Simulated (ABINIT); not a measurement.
The system is TbO2.

```xyz
3
Lattice="0.0000 2.6100 2.6100 2.6100 0.0000 2.6100 2.6100 2.6100 0.0000" Properties=species:S:1:pos:R:3 pbc="T T T"
Tb    0.0000    0.0000    0.0000
O     3.9150    3.9150    3.9150
O     1.3050    1.3050    1.3050
```

Program: ABINIT 10.8.3 (patched build). Alike in all runs: task band structure; spin collinear, ferromagnetic start; cell as given; smearing fermi-dirac 0.05 eV.

Order these runs on this cell by their pressure, lowest first.
A. level PBEsol; potentials or basis JTH PAW PBE v2.0; k mesh 9 × 9 × 9; cutoff (eV) 626; fine-grid cutoff 1224.51 eV
B. level r2SCAN; potentials or basis JTH PAW PBE v2.0; k mesh 8 × 8 × 8; cutoff (eV) 762; fine-grid cutoff 1360.57 eV
C. level LDA; potentials or basis JTH PAW LDA v2.0; k mesh 9 × 9 × 9; cutoff (eV) 626; fine-grid cutoff 1224.51 eV

C (5.2 GPa), A (10.8 GPa), B (12.6 GPa).

Caveats: the magnetic or orbital state may not be the lowest; the PAW data sets were made with another functional, which shifts forces and pressure a little (some runs).

Wall times with 3 atoms in the input: LDA band structure, 1.8 min; PBEsol band structure, 2.4 min; r2SCAN band structure, 9.4 min. They ran on 4 MPI ranks of Intel Xeon Platinum 8488C (Sapphire Rapids). This isn't a like-for-like benchmark. The hosts were shared, so the times are rough.
